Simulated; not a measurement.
**LaCu₂: levels along high-symmetry lines**

```
CELL_PARAMETERS angstrom
4.34600 0.00000 0.00000
-2.17300 3.76375 0.00000
0.00000 0.00000 3.80700
ATOMIC_POSITIONS crystal
La 0.00000 0.00000 0.00000
Cu 0.33333 0.66667 0.50000
Cu 0.66667 0.33333 0.50000
```

Atom numbers follow the list: La1, Cu2, Cu3.

The cell is COD entry 2310318, as deposited and not checked against the literature; nothing was relaxed.

Spin–orbit coupling is left out, though it moves levels of the heavy atoms by tenths of an eV or more.

Level of theory: DFT, PBE, all-electron LAPW, scalar-relativistic.

Sampling and basis: a Γ-centred 11×11×11 k mesh, Fermi–Dirac smearing of 0.05 eV, basis error target 1 meV/atom, no spin polarisation.

Points in fractions of the reciprocal vectors of this cell: Γ (0, 0, 0), M (0.5, 0, 0), K (0.333, 0.333, 0), A (0, 0, 0.5), L (0.5, 0, 0.5), H (0.333, 0.333, 0.5). The path joins them by straight lines in the order Γ–M–K–Γ–A–L–H–A–L; legs that retrace an earlier one aren't tabulated. Energies are in eV from the Fermi level.

Task: Metal or insulator at this level of theory?

Result: No gap opens: metallic or semimetallic.

Task: Tabulate bands 30 to 36, counted from the lowest band of the run, along the path.

Result: 
```
k (1/Å)  point  band 30  band 31  band 32  band 33  band 34  band 35  band 36
   0.00      Γ    -2.76    -2.62    -2.62     0.20     0.20     0.54     1.62
   0.21           -2.81    -2.59    -2.58    -0.17     0.34     0.59     1.75
   0.42           -2.58    -2.57    -2.51    -0.79     0.67     0.69     1.66
   0.63           -2.67    -2.45    -2.39    -1.37     0.65     1.02     1.61
   0.83      M    -2.79    -2.43    -2.32    -1.65     0.60     1.12     1.63
   0.96           -2.82    -2.41    -2.28    -1.66     0.31     1.26     1.66
   1.08           -2.69    -2.39    -2.19    -1.71    -0.27     1.44     1.73
   1.20           -2.37    -2.25    -2.06    -1.77    -0.98     1.61     1.81
   1.32      K    -2.36    -1.97    -1.78    -1.78    -1.60     1.70     1.84
   1.56           -2.62    -2.39    -2.17    -1.42    -0.48     1.44     1.70
   1.80           -2.61    -2.47    -2.47    -0.90     0.32     0.98     1.64
   2.04           -2.77    -2.58    -2.57    -0.25     0.36     0.61     1.74
   2.28      Γ    -2.76    -2.62    -2.62     0.20     0.20     0.54     1.62
   2.49           -2.71    -2.58    -2.58     0.38     0.38     0.57     1.63
   2.69           -2.59    -2.52    -2.52    -0.01     0.83     0.83     1.63
   2.90           -2.49    -2.49    -2.46    -1.29     1.33     1.33     1.64
   3.11      A    -2.47    -2.47    -2.47    -2.41     1.54     1.54     1.64
   3.31           -2.48    -2.44    -2.41    -1.96     1.01     1.12     1.37
   3.52           -2.49    -2.46    -2.28    -1.14     0.10     0.34     0.81
   3.73           -2.50    -2.47    -2.07    -0.61    -0.55    -0.37     0.74
   3.94      L    -2.50    -2.29    -1.96    -0.87    -0.69    -0.54     1.09
   4.06           -2.49    -2.32    -1.96    -1.52    -0.48     0.00     0.99
   4.18           -2.45    -2.39    -2.12    -1.95    -0.30     0.73     0.73
   4.30           -2.48    -2.45    -2.42    -1.96    -0.04     0.44     1.29
   4.42      H    -2.55    -2.55    -2.40    -1.97     0.20     0.20     1.51
   4.66           -2.44    -2.43    -2.36    -1.73     0.08     0.13     1.08
   4.90           -2.48    -2.42    -2.31    -0.84    -0.64     0.58     0.80
   5.15           -2.48    -2.43    -2.41    -1.85     0.78     1.12     1.28
   5.39      A    -2.47    -2.47    -2.47    -2.41     1.54     1.54     1.64
```

Cost: the run behind this (3 atoms in its input) took 61 s on one thread (processor not recorded). Command: `dft run input.yaml --threads 1 --pin off --max-ram 3072MiB --backend cpu --events-out ev --progress --plain --runs-dir out`. The program was a development build.
